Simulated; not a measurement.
A plane-wave DFT run (scalar-relativistic PAW potentials unless the input names others): input and command.

```yaml
crystal:
  lattice:
    - [3.8679403874, 0.0, 0.0]
    - [-1.9339701937, 3.3497346358, 0.0]
    - [0.0, 0.0, 4.2465368732]
  atoms:
    - { symbol: "Y", position: [0.0, 0.0, 0.0] }
    - { symbol: Si, position: [0.3333333333, 0.6666666667, 0.5] }
    - { symbol: Si, position: [0.6666666667, 0.3333333333, 0.5] }
basis:
  ecutwfc: 420
kpoints:
  mp_grid: { grid: [9, 9, 8] }
hamiltonian:
  xc: pbe
scf:
  occupations: { method: methfessel_paxton, width: 5.0 }
  max_iter: 100
output:
  forces: true
  eigenvalues: true
  stress: true
relax:
  adjacent_minimum: "off"
  f_tol: 0.01
  max_steps: 50
  cell: { fix: [a, b, gamma], stress_tol: 0.1 }
```

```bash
dft run input.yaml --threads 4 --pin off --max-ram 8192MiB --backend cpu --events-out ev --progress --plain --runs-dir out
```

Abridged log:
```
Basis set: ecut = 420 eV, 1083 PW (Γ), exchange–correlation on 54×54×60 points (8 copies of the dense FFT grid, shifted against one another)
Bands: 30, of which v1, the nominal top of the filled ones, is band 10 counted from 1 (9 counted from 0)
Symmetry: 24 space group operations
k-points: 60 of 648
SCF iter   1: F=—  HF=-5121.124584 eV  |F-HF|=—  |Δ(HF+E_count)|=         —  Δρ=6.57e-3  dr2=4.06e-2  ethr=1.77e-3  ⟨swp⟩=6.0  Hψ=8987  notcnv=0
SCF iter   2: F=—  HF=-5121.120087 eV  |F-HF|=—  |Δ(HF+E_count)|=   4.50e-3  S|Δr|=    0.00e0  Δρ=4.67e-3  dr2=2.15e-2  ethr=2.13e-4  ⟨swp⟩=1.0  Hψ=2280  notcnv=0
SCF iter   3: F=—  HF=-5121.114785 eV  |F-HF|=—  |Δ(HF+E_count)|=   5.30e-3  S|Δr|=    0.00e0  Δρ=1.17e-3  dr2=1.96e-3  ethr=1.13e-4  ⟨swp⟩=1.0  Hψ=1800  notcnv=0
SCF iter   4: F=—  HF=-5121.114400 eV  |F-HF|=—  |Δ(HF+E_count)|=   3.85e-4  S|Δr|=    0.00e0  Δρ=3.62e-4  dr2=2.27e-4  ethr=1.03e-5  ⟨swp⟩=1.0  Hψ=1822  notcnv=0
SCF iter   5: F=—  HF=-5121.114340 eV  |F-HF|=—  |Δ(HF+E_count)|=   5.99e-5  S|Δr|=    0.00e0  Δρ=9.39e-5  dr2=9.18e-6  ethr=1.20e-6  ⟨swp⟩=1.4  Hψ=1974  notcnv=0
SCF iter   6: F=—  HF=-5121.114364 eV  |F-HF|=—  |Δ(HF+E_count)|=   2.45e-5  S|Δr|=    0.00e0  Δρ=2.65e-5  dr2=9.32e-7  ethr=4.83e-8  ⟨swp⟩=1.3  Hψ=1899  notcnv=0
SCF iter   7: F=-5121.114364 eV  HF=-5121.114364 eV  |F-HF|=4.74e-10  |Δ(HF+E_count)|=   2.06e-7  S|Δr|=    0.00e0  Δρ=1.71e-6  dr2=7.21e-10  ethr=5.26e-10  ⟨swp⟩=5.2  Hψ=7727  notcnv=0
SCF 1 converged in 7 iterations: F = -5121.114364 eV  dr2 = 7.21e-10
relax step   1: F+E_penalty+E_count = -5121.11436423 eV  Δ(F+E_penalty+E_count) = +0.000e0 eV  max|allowed force component| = 1.295e-16 eV/Å  Δτ_max = 0.0000 Å  P = +9.412 GPa  Ω = 55.021 Å³  fix = [a, b, gamma]  reactions: a +14.077, b +14.077 GPa (7 SCF iters, dr2 threshold 1.00e-7 eV, accepted)
Initial density: handed on by an earlier stage of this run
Initial wavefunctions: pseudopotential atomic-orbital guess (no wavefunctions were taken with the density)
SCF iter   1: F=—  HF=-5121.114339 eV  |F-HF|=—  |Δ(HF+E_count)|=         —  Δρ=2.81e-6  dr2=2.75e-9  ethr=1.09e-6  ⟨swp⟩=3.8  Hψ=13360  notcnv=0
SCF iter   2: F=—  HF=-5121.114364 eV  |F-HF|=—  |Δ(HF+E_count)|=   2.55e-5  S|Δr|=    0.00e0  Δρ=1.12e-6  dr2=4.39e-10  ethr=1.45e-11  ⟨swp⟩=3.9  Hψ=4808  notcnv=0
SCF iter   3: F=-5121.114364 eV  HF=-5121.114364 eV  |F-HF|=5.82e-11  |Δ(HF+E_count)|=  1.09e-11  S|Δr|=    0.00e0  Δρ=6.76e-7  dr2=1.15e-10  ethr=1.00e-12  ⟨swp⟩=5.2  Hψ=5686  notcnv=0
SCF 2 converged in 3 iterations: F = -5121.114364 eV  dr2 = 1.15e-10
SCF converged after 3 iterations
Stability not checked: this state was not tested for a lower state beside it, because cold or Methfessel-Paxton smearing, or corrected tetrahedra, fill the levels in a way that the test cannot read (fill_not_monotonic; see scf.lower_state_search)
Free energy (F): -5121.114364 eV
Harris-Foulkes:  -5121.114364 eV  (|F-HF|=5.82e-11)
Internal energy: -5121.055226 eV  (E = F + TS)
E sigma→0 (E₀):  -5121.099580 eV
Entropy (-TS):   -0.059138 eV (-19.713 meV/atom)
Fermi energy:    11.391316 eV
--- Forces (eV/Å), atoms counted from 1 ---
  atom   1  Y      0.00000000     0.00000000     0.00000000
  atom   2  Si     0.00000000     0.00000000     0.00000000
  atom   3  Si     0.00000000     0.00000000     0.00000000
--- Stress (GPa, compression-positive) ---
       14.076865       0.000000       0.000000
        0.000000      14.076865       0.000000
        0.000000       0.000000       0.080806
  P = ⅓ Tr σ = 9.4115 GPa (94.115 kbar)
--- Relaxed structure (1 steps of the walk, 1 accepted, 1 SCFs on fresh bases) ---
  F+E_penalty+E_count = -5121.11436423 eV   max|allowed force component| = 1.419e-16 eV/Å   (the final SCF, on the basis selected at the relaxed cell)
  cell:  # Å, volume = 55.0206 Å³
    - [3.86794038, 0.0, 0.0]
    - [-1.93397019, 3.34973463, 0.0]
    - [0.0, 0.0, 4.2465368732]
  atoms:
    - { symbol: Y, position: [0.0, 0.0, 0.0] }
    - { symbol: Si, position: [0.33333333, 0.66666666, 0.50000000] }
    - { symbol: Si, position: [0.66666666, 0.33333333, 0.50000000] }
```

Question: Find the fault.

Answer: The fault is a smearing of electronvolts (scf.occupations: {"method": "gaussian", "width": 0.1} → {"method": "methfessel_paxton", "width": 5.0}, the first being the value of the sound run). Setting it back cures it. The run converged all the same, with an energy at zero smearing 178 meV/atom above the reference's, a relaxed volume of 18.34 Å³/atom, pressure 9.41 GPa, largest force 0.000 eV/Å, no gap on the mesh, so convergence alone doesn't show that an input is right. A reference run from the same start on usual settings converged, and the end of its own relaxation has a relaxed volume of 17.87 Å³/atom, pressure 9.28 GPa, largest force 0.000 eV/Å, no gap on the mesh (its cell was held, or driven to that pressure on purpose).

The run took 1.4 s on 4 threads of Intel(R) Xeon(R) 6975P-C (Granite Rapids), on a shared host, peak memory 0.45 GiB.